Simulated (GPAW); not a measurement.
# Cu (Fm-3m) in GPAW: further runs

One crystal, Cu, is run at these levels: revPBE, BLYP, PBE; tasks: relaxation of cell and atoms, single point.

All numbers are computed with GPAW 26.7.0; they aren't measurements. Logs are shortened: lines on timing, memory, paths and dates and some standing lists are left out, and cuts for length are marked. The log counts tension as positive stress, the text compression.

## (1) The crystal as given

The structure is cubic, space group Fm-3m (No. 225). Conventional cell: a = 3.615 Å, b = 3.615 Å, c = 3.615 Å, α = 90.00°, β = 90.00°, γ = 90.00°. Cu (site symmetry m-3m) has 12 Cu at 2.56 Å as nearest neighbours.

## (2) Relaxation of cell and atoms, revPBE, target pressure 5 GPa, at which the enthalpy is minimised

The input, run.py:

```python
from ase.filters import FrechetCellFilter
from ase.io import read, write
from ase.optimize import BFGS
from ase.units import GPa
from gpaw import GPAW, PW

atoms = read('POSCAR')

calc = GPAW(mode=PW(600),
            xc='revPBE',
            kpts={'size': (13, 13, 13), 'gamma': True},
            occupations={'name': 'fermi-dirac', 'width': 0.05},
            nbands=14,
            convergence={'density': 1e-05, 'forces': 0.0001},
            maxiter=150,
            txt='gpaw.txt')
atoms.calc = calc
opt = BFGS(FrechetCellFilter(atoms, scalar_pressure=5 * GPa), trajectory='relax.traj', logfile='-')
done = opt.run(fmax=0.02, steps=100)
calc.write('gs.gpw')
write('result.traj', atoms)
print('Converged:', done)
print('Cell:', atoms.cell.cellpar().round(4))
print('Volume:', round(atoms.get_volume(), 4))
print(atoms.get_scaled_positions().round(5))
```

The input, POSCAR:

```
Cu
1.0
    0.0000000000      1.8075000000      1.8075000000
    1.8075000000      0.0000000000      1.8075000000
    1.8075000000      1.8075000000      0.0000000000
Cu
1
Direct
    0.0000000000      0.0000000000      0.0000000000
```

Potentials or basis: the program's PAW data sets (release 1.2.1) made for this functional, pw.

Launch:

```console
OMP_NUM_THREADS=1 python run.py
```

gpaw.txt:

```text
__  _  _
 | _ |_)|_||  |
 |__||  | ||/\| - 26.7.0

Input parameters:
  mode=PW(ecut=600.0),
  convergence={'density': 1e-05, 'forces': 0.0001},
  kpts=MonkhorstPack(size=(13, 13, 13), gamma=True),
  maxiter=150,
  nbands=14,
  occupations=Occupations(name='fermi-dirac', width=0.05),
  xc=XC(name='revPBE')

Diagonalizing LCAO Hamiltonian
Converting LCAO to pw mode

       Cu

Atoms  # Å, Bohr magnetons
|   | symbol |        x |        y |        z |    initial magnetic moments |
|---|--------|----------|----------|----------|-----------------------------|
| 0 |     Cu | 0.000000 | 0.000000 | 0.000000 | ( 0.0000,  0.0000,  0.0000) |

Unit cell  # Å
| periodic |        x |        y |        z |  lengths |    angles |
|----------|----------|----------|----------|----------|-----------|
|      yes | 0.000000 | 1.807500 | 1.807500 | 2.556191 | 60.000000 |
|      yes | 1.807500 | 0.000000 | 1.807500 | 2.556191 | 60.000000 |
|      yes | 1.807500 | 1.807500 | 0.000000 | 2.556191 | 60.000000 |

Number of symmetries: 48
Symmetry operations  # r_c * U_cc + t_c -> r_c
|    | kind |            matrix            |
|----|------|------------------------------|
|  0 |  σ   |  1, 0, 0,  1, 0,-1,  1,-1, 0 |
|  1 |  C2  |  1, 0, 0,  1,-1, 0,  1, 0,-1 |
|  2 |  E   |  1, 0, 0,  0, 1, 0,  0, 0, 1 |
|  3 |  σ   |  1, 0, 0,  0, 0, 1,  0, 1, 0 |
|  4 |  C4  |  1, 0,-1,  1, 0, 0,  1,-1, 0 |
|  5 |  S6  |  1, 0,-1,  1,-1, 0,  1, 0, 0 |
|  6 |  σ   |  1, 0,-1,  0, 1,-1,  0, 0,-1 |
|  7 |  C3  |  1, 0,-1,  0, 0,-1,  0, 1,-1 |
|  8 |  S6  |  1,-1, 0,  1, 0, 0,  1, 0,-1 |
|  9 |  C4  |  1,-1, 0,  1, 0,-1,  1, 0, 0 |
| 10 |  C3  |  1,-1, 0,  0,-1, 1,  0,-1, 0 |
| 11 |  σ   |  1,-1, 0,  0,-1, 0,  0,-1, 1 |
| 12 |  σ   |  0, 1, 0,  1, 0, 0,  0, 0, 1 |
| 13 |  C4  |  0, 1, 0,  0, 1,-1, -1, 1, 0 |
| 14 |  C3  |  0, 1, 0,  0, 0, 1,  1, 0, 0 |
| 15 |  S6  |  0, 1, 0, -1, 1, 0,  0, 1,-1 |
| 16 |  C2  |  0, 1,-1,  1, 0,-1,  0, 0,-1 |
| 17 |  σ   |  0, 1,-1,  0, 1, 0, -1, 1, 0 |
| 18 |  S4  |  0, 1,-1,  0, 0,-1,  1, 0,-1 |
| 19 |  C4  |  0, 1,-1, -1, 1, 0,  0, 1, 0 |
| 20 |  C3  |  0, 0, 1,  1, 0, 0,  0, 1, 0 |
| 21 |  σ   |  0, 0, 1,  0, 1, 0,  1, 0, 0 |
[... 128 lines left out ...]
convergence criteria:
- Maximum integral of absolute [dens]ity change: 1e-05 electrons / valence electron
- Maximum change in the atomic [forces] across last 2 cycles: 0.0001 eV/Ang OR
Maximum error relative to the maximum force is below inf
- Maximum [total energy] change in last 3 cyles: 0.0005 eV / valence electron
- Maximum integral of absolute [eigenst]ate change: 4e-08 eV^2 / valence electron
maximum number of iterations: 150

SCF iterations
|iter     | |      energy | eigst |  dens |force |
|---------|-|-------------|-------|-------|------|
|iter:   1| |   -4.193749 | -0.41 |       |      |
|iter:   2| |   -3.835489 | -3.03 | -0.90 |      |
|iter:   3| |   -3.285612 | -2.03 | -1.00 |      |
|iter:   4| |   -3.277258 | -4.05 | -1.78 |      |
|iter:   5| |   -3.271357 | -3.44 | -1.95 |      |
|iter:   6| |   -3.271361 | -6.52 | -3.47 |      |
|iter:   7| |   -3.271357c| -6.09 | -3.52 |      |
|iter:   8| |   -3.271357c| -8.89c| -4.60 |      |
|iter:   9| |   -3.271357c| -8.66c| -5.27c|      |
|iter:  10| |   -3.271357c| -9.14c| -5.70c|-23.98c|

Converged in 10 steps
Energy contributions relative to reference atoms: (reference = -45025.542991)

Energy contributions:
  Kinetic:         -12.143630
  Coulomb:           9.525184
  Zero:              0.061851
  External:          0.000000
  Xc:               -0.713393
  Entropy:          -0.002739
  Spinorbit:         0.000000
  ----------------------------
  Free energy:      -3.272726
  Extrapolated:     -3.271357

dipole moment: (-7.860651, -7.860651, -7.860651)  # |e|*Ang

Fermi level: 8.336
Eigenvalues  # (at kpt = [0.000, 0.000, 0.000])
| band index |      eig [eV] | occ [0-2] |
|------------|---------------|-----------|
|          0 |        -1.209 |     2.000 |
|          1 |         5.134 |     2.000 |
|          2 |         5.134 |     2.000 |
[... 60 lines left out ...]
|          4 |         5.882 |     2.000 |
|          5 |         5.882 |     2.000 |
|          6 |        30.903 |     0.000 |
|          7 |        33.382 |     0.000 |
[... 7 lines left out ...]
No gap
No difference between direct/indirect transitions

Stress tensor  # eV/Ang^3
|         x |         y |         z |
|-----------|-----------|-----------|
| -0.037209 | -0.000000 |  0.000000 |
| -0.000000 | -0.037209 |  0.000000 |
|  0.000000 |  0.000000 | -0.037209 |

Forces  # eV/Ang
|       x |       y |       z |
|---------|---------|---------|
| 0.00000 | 0.00000 | 0.00000 |  # Cu   0

Interpolating wave functions to new cell

       Cu

Atoms  # Å, Bohr magnetons
|   | symbol |        x |         y |        z |    initial magnetic moments |
|---|--------|----------|-----------|----------|-----------------------------|
| 0 |     Cu | 0.000000 | -0.000000 | 0.000000 | ( 0.0000,  0.0000,  0.0000) |

Unit cell  # Å
| periodic |         x |         y |         z |  lengths |    angles |
|----------|-----------|-----------|-----------|----------|-----------|
|      yes | -0.000000 |  1.814881 |  1.814881 | 2.566629 | 60.000000 |
|      yes |  1.814881 | -0.000000 |  1.814881 | 2.566629 | 60.000000 |
|      yes |  1.814881 |  1.814881 | -0.000000 | 2.566629 | 60.000000 |

Number of symmetries: 48
Symmetry operations  # r_c * U_cc + t_c -> r_c
|    | kind |            matrix            |
|----|------|------------------------------|
|  0 |  σ   |  1, 0, 0,  1, 0,-1,  1,-1, 0 |
|  1 |  C2  |  1, 0, 0,  1,-1, 0,  1, 0,-1 |
|  2 |  E   |  1, 0, 0,  0, 1, 0,  0, 0, 1 |
|  3 |  σ   |  1, 0, 0,  0, 0, 1,  0, 1, 0 |
|  4 |  C4  |  1, 0,-1,  1, 0, 0,  1,-1, 0 |
|  5 |  S6  |  1, 0,-1,  1,-1, 0,  1, 0, 0 |
|  6 |  σ   |  1, 0,-1,  0, 1,-1,  0, 0,-1 |
|  7 |  C3  |  1, 0,-1,  0, 0,-1,  0, 1,-1 |
|  8 |  S6  |  1,-1, 0,  1, 0, 0,  1, 0,-1 |
|  9 |  C4  |  1,-1, 0,  1, 0,-1,  1, 0, 0 |
| 10 |  C3  |  1,-1, 0,  0,-1, 1,  0,-1, 0 |
| 11 |  σ   |  1,-1, 0,  0,-1, 0,  0,-1, 1 |
| 12 |  σ   |  0, 1, 0,  1, 0, 0,  0, 0, 1 |
| 13 |  C4  |  0, 1, 0,  0, 1,-1, -1, 1, 0 |
| 14 |  C3  |  0, 1, 0,  0, 0, 1,  1, 0, 0 |
| 15 |  S6  |  0, 1, 0, -1, 1, 0,  0, 1,-1 |
| 16 |  C2  |  0, 1,-1,  1, 0,-1,  0, 0,-1 |
| 17 |  σ   |  0, 1,-1,  0, 1, 0, -1, 1, 0 |
| 18 |  S4  |  0, 1,-1,  0, 0,-1,  1, 0,-1 |
| 19 |  C4  |  0, 1,-1, -1, 1, 0,  0, 1, 0 |
| 20 |  C3  |  0, 0, 1,  1, 0, 0,  0, 1, 0 |
| 21 |  σ   |  0, 0, 1,  0, 1, 0,  1, 0, 0 |
[... 128 lines left out ...]
convergence criteria:
- Maximum integral of absolute [dens]ity change: 1e-05 electrons / valence electron
- Maximum change in the atomic [forces] across last 2 cycles: 0.0001 eV/Ang OR
Maximum error relative to the maximum force is below inf
- Maximum [total energy] change in last 3 cyles: 0.0005 eV / valence electron
- Maximum integral of absolute [eigenst]ate change: 4e-08 eV^2 / valence electron
maximum number of iterations: 150

SCF iterations
|iter     | |      energy | eigst |  dens |force |
|---------|-|-------------|-------|-------|------|
|iter:   1| |   -3.277742 | -3.40 |       |      |
|iter:   2| |   -3.277440 | -6.10 | -2.41 |      |
|iter:   3| |   -3.276942c| -5.07 | -2.49 |      |
|iter:   4| |   -3.276944c| -6.01 | -3.22 |      |
|iter:   5| |   -3.276952c| -5.44 | -3.39 |      |
|iter:   6| |   -3.276952c| -7.95c| -4.36 |      |
|iter:   7| |   -3.276952c| -8.07c| -4.46 |      |
|iter:   8| |   -3.276952c|-10.27c| -6.50c|      |
|iter:   9| |   -3.276952c|-10.78c| -6.91c|-25.03c|

Converged in 9 steps
Energy contributions relative to reference atoms: (reference = -45025.542991)

Energy contributions:
  Kinetic:         -12.474619
  Coulomb:           9.775188
  Zero:              0.060663
  External:          0.000000
  Xc:               -0.636812
  Entropy:          -0.002745
  Spinorbit:         0.000000
  ----------------------------
  Free energy:      -3.278324
  Extrapolated:     -3.276952

dipole moment: (-7.889014, -7.889014, -7.889014)  # |e|*Ang

Fermi level: 8.177
Eigenvalues  # (at kpt = [0.000, 0.000, 0.000])
| band index |      eig [eV] | occ [0-2] |
|------------|---------------|-----------|
|          0 |        -1.272 |     2.000 |
|          1 |         5.015 |     2.000 |
|          2 |         5.015 |     2.000 |
|          3 |         5.015 |     2.000 |
|          4 |         5.815 |     2.000 |
|          5 |         5.815 |     2.000 |
|          6 |        30.771 |     0.000 |
|          7 |        33.204 |     0.000 |
[... 7 lines left out ...]
No gap
No difference between direct/indirect transitions

Stress tensor  # eV/Ang^3
|         x |         y |         z |
|-----------|-----------|-----------|
| -0.031348 |  0.000000 | -0.000000 |
|  0.000000 | -0.031348 |  0.000000 |
| -0.000000 |  0.000000 | -0.031348 |

Forces  # eV/Ang
|        x |        y |        z |
|----------|----------|----------|
| -0.00000 | -0.00000 | -0.00000 |  # Cu   0

# Writing to gs.gpw (mode='')
```

Run time: 28 s. Hardware: 1 thread of Arm Neoverse V1, shared host; peak memory 0.18 GiB.

Results:

```yaml
Free_energy: -3.2783 eV
Relaxed_volume: 11.96 Å³/atom
Relaxed_cell: a = 2.567 Å, b = 2.567 Å, c = 2.567 Å, α = 60.00°, β = 60.00°, γ = 60.00°
Space_group_after_relaxing_to_0.05_Å: Fm-3m (No. 225)
Energy_change_on_relaxing_the_enthalpy_is_what_falls: -5.6 meV/atom
Ionic_steps: 3
Pressure_after_relaxing: 5.0 GPa
Band_gap_on_the_k_mesh: none (metal or under the smearing width)
```

The path:
| step | energy change (eV) | largest force (eV/Å) | pressure (GPa) | volume (Å³) |
| --- | --- | --- | --- | --- |
| 1 | 0.0000 | 0.0000 | 6.92 | 11.81 |
| 2 | -0.0030 | 0.0000 | 5.96 | 11.88 |
| 3 | -0.0056 | 0.0000 | 5.02 | 11.96 |

Final structure:
```yaml
crystal:
  lattice:
    - [0.00000, 1.81488, 1.81488]
    - [1.81488, 0.00000, 1.81488]
    - [1.81488, 1.81488, 0.00000]
  atoms:
    - { symbol: Cu, position: [0.00000, 0.00000, 0.00000] }
```

Levels at points of the mesh, in eV from the Fermi level:
```csv
k point,band 2,band 3,band 4,band 5,band 6,band 7,band 8,band 9,band 10
"(0.00, 0.00, 0.00)",-3.16,-3.16,-3.16,-2.36,-2.36,22.59,25.03,25.03,25.03
```

Caveat: with this Cu data set, volumes or pressures lay over 1.5 % or 2 GPa off other programs in two to four cells of ten; the real-space grid changes only in steps as the cell moves. revPBE gives volumes clearly too large for solids.

## (3) Relaxation of cell and atoms, BLYP

The input, run.py:

```python
from ase import Atoms
from ase.filters import FrechetCellFilter
from ase.io import write
from ase.optimize import BFGS
from gpaw import GPAW, PW, setup_paths

setup_paths.insert(0, '.')

atoms = Atoms(['Cu'],
              cell=[[0.0, 1.8075, 1.8075],
                    [1.8075, 0.0, 1.8075],
                    [1.8075, 1.8075, 0.0]],
              scaled_positions=[[0.0, 0.0, 0.0]],
              pbc=True)

calc = GPAW(mode=PW(600),
            xc='BLYP',
            kpts={'size': (13, 13, 13), 'gamma': True},
            occupations={'name': 'fermi-dirac', 'width': 0.05},
            nbands=14,
            convergence={'density': 1e-05, 'forces': 0.0001},
            eigensolver='davidson',
            maxiter=150,
            txt='gpaw.txt')
atoms.calc = calc
opt = BFGS(FrechetCellFilter(atoms), trajectory='relax.traj', logfile='-')
done = opt.run(fmax=0.01, steps=60)
calc.write('gs.gpw')
write('result.traj', atoms)
print('Converged:', done)
print('Cell:', atoms.cell.cellpar().round(4))
print('Volume:', round(atoms.get_volume(), 4))
print(atoms.get_scaled_positions().round(5))
```

Potentials or basis: PAW data sets generated in the run's folder for this functional, pw.

Launch:

```console
gpaw-setup -f BLYP Cu
OMP_NUM_THREADS=1 python run.py
```

Wall time 37 s (1 thread of Arm Neoverse V1, shared host); peak memory 0.2 GiB.

The run converged. Its results:

| Quantity | Value |
| --- | --- |
| Free energy | -2.9253 eV |
| Relaxed volume | 12.69 Å³/atom |
| Relaxed cell | a = 2.618 Å, b = 2.618 Å, c = 2.618 Å, α = 60.00°, β = 60.00°, γ = 60.00° |
| Space group after relaxing (to 0.05 Å) | Fm-3m (No. 225) |
| Energy gained by relaxing | 27.3 meV/atom |
| Ionic steps | 4 |
| Pressure after relaxing | 0.0 GPa |
| Band gap on the k mesh | none (metal or under the smearing width) |

Step by step:
| step | energy change (eV) | largest force (eV/Å) | pressure (GPa) | volume (Å³) |
| --- | --- | --- | --- | --- |
| 1 | 0.0000 | 0.0000 | 10.09 | 11.81 |
| 2 | -0.0187 | 0.0000 | 5.19 | 12.19 |
| 3 | -0.0271 | 0.0000 | 0.50 | 12.64 |
| 4 | -0.0273 | 0.0000 | 0.03 | 12.69 |

Final structure:
```
Cu
1.0
     0.00000    1.85138    1.85138
     1.85138    0.00000    1.85138
     1.85138    1.85138    0.00000
Cu
1
Cartesian
  0.0000 0.0000 0.0000
```

Levels at points of the mesh, in eV from the Fermi level:
| k point | band 4 | band 5 | band 6 | band 7 | band 8 | band 9 |
| --- | --- | --- | --- | --- | --- | --- |
| (0.00, 0.00, 0.00) | -3.07 | -2.34 | -2.34 | 22.71 | 24.03 | 24.03 |

Caveat: with this Cu data set, volumes or pressures lay over 1.5 % or 2 GPa off other programs in two to four cells of ten; the real-space grid changes only in steps as the cell moves. Zero-point motion and thermal expansion aren't in these numbers.

## (4) Single point, PBE

The input, run.py:

```python
from ase import Atoms
from ase.dft.bandgap import bandgap
from ase.io import write
from ase.units import GPa
from gpaw import GPAW, PW

atoms = Atoms(['Cu'],
              cell=[[0.0, 1.8075, 1.8075],
                    [1.8075, 0.0, 1.8075],
                    [1.8075, 1.8075, 0.0]],
              scaled_positions=[[0.0, 0.0, 0.0]],
              pbc=True)

calc = GPAW(mode=PW(600),
            xc='PBE',
            kpts={'size': (13, 13, 13), 'gamma': True},
            occupations={'name': 'methfessel-paxton', 'order': 0, 'width': 0.012},
            nbands=14,
            convergence={'density': 1e-05, 'energy': 1e-05},
            maxiter=150,
            txt='gpaw.txt')
atoms.calc = calc
energy = atoms.get_potential_energy()
forces = atoms.get_forces()
stress = atoms.get_stress()
calc.write('gs.gpw')
write('result.traj', atoms)
print(f'Energy: {energy:.6f} eV')
print('Forces (eV/A):')
print(forces.round(4))
print('Stress (GPa):', (stress / GPa).round(3))
print('Fermi level:', round(calc.get_fermi_level(), 4), 'eV')
print(f'Gap: {bandgap(calc)[0]:.4f} eV, direct: {bandgap(calc, direct=True)[0]:.4f} eV')
```

Potentials or basis: GPAW PAW data sets (gpaw-data 1.2.1), pw.

Launch:

```console
OMP_NUM_THREADS=1 python run.py
```

Run time: 11 s. Hardware: 1 thread of Arm Neoverse V1, shared host; peak memory 0.15 GiB.

It converged, with:

```yaml
Free_energy: -3.6724 eV
Pressure: 3.1 GPa
Band_gap_on_the_k_mesh: none (metal or under the smearing width)
```

Levels at points of the mesh, in eV from the Fermi level:
```
           k point  band 4  band 5  band 6  band 7  band 8  band 9
(0.00, 0.00, 0.00)   -3.23   -2.41   -2.41   22.79   25.20   25.20
```

Caveat: with this Cu data set, volumes or pressures lay over 1.5 % or 2 GPa off other programs in two to four cells of ten.

## (5) Single point, PBE

Edit run.py of step 4 so:

```diff
@@ -1,4 +1,3 @@
-from ase import Atoms
 from ase.dft.bandgap import bandgap
-from ase.io import write
+from ase.io import read, write
 from ase.units import GPa
@@ -6,8 +5,3 @@
 
-atoms = Atoms(['Cu'],
-              cell=[[0.0, 1.8075, 1.8075],
-                    [1.8075, 0.0, 1.8075],
-                    [1.8075, 1.8075, 0.0]],
-              scaled_positions=[[0.0, 0.0, 0.0]],
-              pbc=True)
+atoms = read('Cu.xyz')
 
@@ -16,3 +10,3 @@
             kpts={'size': (13, 13, 13), 'gamma': True},
-            occupations={'name': 'methfessel-paxton', 'order': 0, 'width': 0.012},
+            occupations={'name': 'methfessel-paxton', 'order': 0, 'width': 0.013000000000000001},
             nbands=14,
```

The input, Cu.xyz:

```xyz
1
Lattice="0.0000000000 1.8075000000 1.8075000000 1.8075000000 0.0000000000 1.8075000000 1.8075000000 1.8075000000 0.0000000000" Properties=species:S:1:pos:R:3 pbc="T T T"
Cu     0.0000000000      0.0000000000      0.0000000000
```

Launch:

```console
OMP_NUM_THREADS=1 python run.py
```

Run time: 11 s. Hardware: 1 thread of Arm Neoverse V1, shared host; peak memory 0.15 GiB.

Results (log left out):

| Property | Result |
| --- | --- |
| Free energy | -3.6724 eV |
| Pressure | 3.1 GPa |
| Band gap on the k mesh | none (metal or under the smearing width) |

Levels at points of the mesh, in eV from the Fermi level:
```tsv
k point	band 4	band 5	band 6	band 7	band 8	band 9
(0.00, 0.00, 0.00)	-3.23	-2.41	-2.41	22.79	25.20	25.20
```

Caveat: with this Cu data set, volumes or pressures lay over 1.5 % or 2 GPa off other programs in two to four cells of ten.

## (6) Single point, PBE

Edit run.py of step 5 so:

```diff
@@ -5,3 +5,3 @@
 
-atoms = read('Cu.xyz')
+atoms = read('POSCAR')
 
@@ -10,3 +10,3 @@
             kpts={'size': (13, 13, 13), 'gamma': True},
-            occupations={'name': 'methfessel-paxton', 'order': 0, 'width': 0.013000000000000001},
+            occupations={'name': 'methfessel-paxton', 'order': 0, 'width': 0.014},
             nbands=14,
```

POSCAR is that of step 2.

Potentials or basis: GPAW PAW data sets (gpaw-data 1.2.1), pw.

Launch:

```console
OMP_NUM_THREADS=1 python run.py
```

Wall time 11 s (1 thread of Arm Neoverse V1, shared host); peak memory 0.16 GiB.

The run converged. Its results:

| Item | Value |
| --- | --- |
| Free energy | -3.6724 eV |
| Pressure | 3.1 GPa |
| Band gap on the k mesh | none (metal or under the smearing width) |

Levels at points of the mesh, in eV from the Fermi level:
| k point | band 2 | band 3 | band 4 | band 5 | band 6 | band 7 | band 8 | band 9 | band 10 |
| --- | --- | --- | --- | --- | --- | --- | --- | --- | --- |
| (0.00, 0.00, 0.00) | -3.23 | -3.23 | -3.23 | -2.41 | -2.41 | 22.79 | 25.20 | 25.20 | 25.20 |

Caveat: with this Cu data set, volumes or pressures lay over 1.5 % or 2 GPa off other programs in two to four cells of ten.

## (7) The runs side by side

| task | level | potentials or basis | cell | smearing | optimizer | fmax | max steps | target pressure | convergence | gap on the mesh (eV) | pressure (GPa) |
| --- | --- | --- | --- | --- | --- | --- | --- | --- | --- | --- | --- |
| relaxation of cell and atoms | revPBE | the program's PAW data sets (release 1.2.1) made for this functional, pw | relaxed to 5 GPa | fermi-dirac 0.05 eV | BFGS | 0.02 eV/Å | 100 | 5 GPa | density=1e-05 forces=0.0001 | none | 5.0 |
| relaxation of cell and atoms | BLYP | PAW data sets generated in the run's folder for this functional, pw | relaxed | fermi-dirac 0.05 eV | BFGS | 0.01 eV/Å | 60 | - | density=1e-05 forces=0.0001 | none | 0.0 |
| single point | PBE | GPAW PAW data sets (gpaw-data 1.2.1), pw | as given | gaussian 0.012 eV | - | - | - | - | - | none | 3.1 |
| single point | PBE | GPAW PAW data sets (gpaw-data 1.2.1), pw | as given | gaussian 0.013 eV | - | - | - | - | - | none | 3.1 |
| single point | PBE | GPAW PAW data sets (gpaw-data 1.2.1), pw | as given | gaussian 0.014 eV | - | - | - | - | - | none | 3.1 |

Alike in all rows: no spin polarisation; k mesh 13 × 13 × 13; cutoff (eV) 600.

Caveats: with this Cu data set, volumes or pressures lay over 1.5 % or 2 GPa off other programs in two to four cells of ten; the real-space grid changes only in steps as the cell moves (some runs).

Absolute energies hang on the potentials; compare differences alone.
